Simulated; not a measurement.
# AlN: stiffness from a series of strains

```
CELL_PARAMETERS angstrom
0.00000 1.97800 1.97800
1.97800 0.00000 1.97800
1.97800 1.97800 0.00000
ATOMIC_POSITIONS crystal
Al 0.00000 0.00000 0.00000
N 0.50000 0.50000 0.50000
```

Atoms are numbered in the order listed.

The cell comes from COD entry 1523095, which wasn't checked; take it as a given geometry.

All numbers below come from DFT, LDA, all-electron LAPW, scalar-relativistic.

Numerical set-up: a Γ-centred 10×10×10 k mesh, Fermi–Dirac smearing of 0.02 eV, basis error target 1 meV/atom, no spin polarisation.

The strain is applied along the Cartesian axes of the cell as listed (the other components stay zero). Fractional coordinates are held (clamped ions).

σ is the change of stress from the unstrained cell, whose pressure is 12.45 GPa (positive in compression); in σ tension is positive, so slopes are stress–strain coefficients at that pressure.

Only quantities that a quadratic follows smoothly over the whole series are listed; rougher ones are left out.

```csv
εxx = εyy,σzz (GPa),σxx (GPa)
-0.0300,-12.30,-28.01
-0.0200,-8.05,-17.57
0.0000,0.00,0.00
0.0100,3.79,7.34
0.0200,7.44,13.83
0.0300,10.93,19.56
```

**Question.** Fit the series and read off the stiffness at zero strain.

**Answer.** Least-squares fits y = p0 + p1 x + p2 x² to the rows give σzz (GPa): p1 = 387, p2 = -760; σxx (GPa): p1 = 790, p2 = -4700. So 2 C12 = 387 GPa and C11 + C12 = 790 GPa.

**Question.** One run, at εxx = εyy = -0.0100, is withheld. Predict its row.

**Answer.** The fits give -3.95, -8.40; the run gave -3.95, -8.27.

Timing: 7 timed runs behind this (inputs of 2 atoms) needed 5.4 to 8.2 s of wall time each (median 5.8 s), on one thread of Arm Neoverse V1 or Intel Xeon 6975P-C (Granite Rapids). Launch command: `dft run input.yaml --threads 1 --pin off --max-ram 3072MiB --backend cpu --events-out ev --progress --plain --runs-dir out`. The hosts were shared, and the program was a development build.
